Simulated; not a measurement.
**Zone-centre phonons of HfRh$_{3}$: input and output**

Method: DFT PBEsol, scalar-relativistic, plane waves, PAW.

Launched with:
```bash
dft run input.yaml --threads 1 --pin off --max-ram 3072MiB --backend cpu --events-out ev --progress --plain --runs-dir out
```

Input (bare energies are in eV):
```yaml
crystal:
  lattice:
    - [3.8974674008, 0.0, 0.0]
    - [0.0, 3.8974674008, 0.0]
    - [0.0, 0.0, 3.8974674008]
  atoms:
    - { symbol: Hf, position: [0.0, 0.0, 0.0] }
    - { symbol: Rh, position: [0.0, 0.5, 0.5] }
    - { symbol: Rh, position: [0.5, 0.0, 0.5] }
    - { symbol: Rh, position: [0.5, 0.5, 0.0] }
basis:
  ecutwfc: 420
kpoints:
  mp_grid: { grid: [12, 12, 12] }
hamiltonian:
  xc: pbesol
scf:
  occupations: { method: fermi_dirac, width: 0.15 }
output:
  eigenvalues: true
phonons:
  method: dfpt
  eigenvectors: true
```

Results section of the output:
```
--- Phonons (Γ-DFPT): 3 representative perturbations + reference, on 343 of 1728 k-points (Σ response iterations 21) ---
  k mesh reduced under 8 symmetry operations, with k and −k counted as one. Each operation leaves every solved displacement unchanged or reverses it
  ASR residual: 2.754e-4 → 0.000e0 eV/Å²; symmetrization residual: 1.838e-5 eV/Å²
  ASR residual per site (eV/Å²): 2.75e-4 1.33e-4 1.33e-4 1.33e-4
  Γ frequencies (cm⁻¹): 0.00 0.00 0.00 134.87 134.87 134.87 178.38 178.38 178.38 209.63 209.63 209.63
  non-analytic LO–TO correction: not included (Born effective charges unavailable; polar crystals: no LO–TO splitting at Γ)
```

The run took 16 min on 1 thread of Arm Neoverse V1, on a shared host, peak memory 2.1 GiB.

In a metal, frequencies and elastic constants depend on the k mesh and the smearing, soft modes and shear constants most. Spin–orbit coupling is left out, which can shift energies with elements as heavy as these.